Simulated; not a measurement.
A point defect in Ru

Computed with an electronic-structure code, DFT PBE, scalar-relativistic, plane waves, PAW. (420 eV cutoff, 4×4×4 k-mesh, shifted by half a step, Gaussian smearing of 0.10 eV, no spin polarisation)

Host crystal, relaxed:

```
Ru
1.0
     2.72000    0.00000    0.00000
    -1.36000    2.35559    0.00000
     0.00000    0.00000    4.29677
Ru
2
Direct
  0.33333 0.66667 0.25000
  0.66667 0.33333 0.75000
```

Supercell of 32 atoms, rows in host cell vectors: -3 -2 -1; 3 2 -1; 1 -2 1. Atoms relax at the host's cell from a start displaced at random by 0.06 Å near the defect, so other minima may exist. The cell is small, so energies carry finite-size errors of tenths of an eV. The host is a metal. Atoms are taken from and returned to the elements' standard states.

The defect is an interstitial at (0.000, 0.000, 0.000) of the host cell.

| charge | E_f at the valence band top (eV) | moment (μB) | largest move (Å) | atoms near the site |
| --- | --- | --- | --- | --- |
| 0 | 4.55 | 0.00 | 0.19 | 4 Ru at 2.08 Å, 2 Ru at 2.09 Å |

Which element is it? Judge by the nearest distance in charge 0 and covalent radii.
A. K
B. Li
C. Mg
D. Ca
E. Ti

B. The nearest neighbour is Ru at 2.08 Å, and the summed covalent radii with Ru are 3.22 Å for Ca, 3.49 Å for K, 2.74 Å for Li, 2.87 Å for Mg, 3.06 Å for Ti, so Li fits best. Bonds can miss such sums by a tenth of an ångström or more.

Run times: 4 of the runs behind this took 3.3 s to 12 min of wall time each, on 1 to 4 threads of Intel Xeon Platinum 8259CL (Skylake/Cascade Lake) or Intel Xeon Platinum 8375C (Ice Lake), where recorded. For example: PBE single point (32 atoms), 35 s on 4 threads; PBE relaxation (33 atoms), 12 min on 4 threads. This isn't a like-for-like benchmark. Some machines were shared, and the program was a development build.
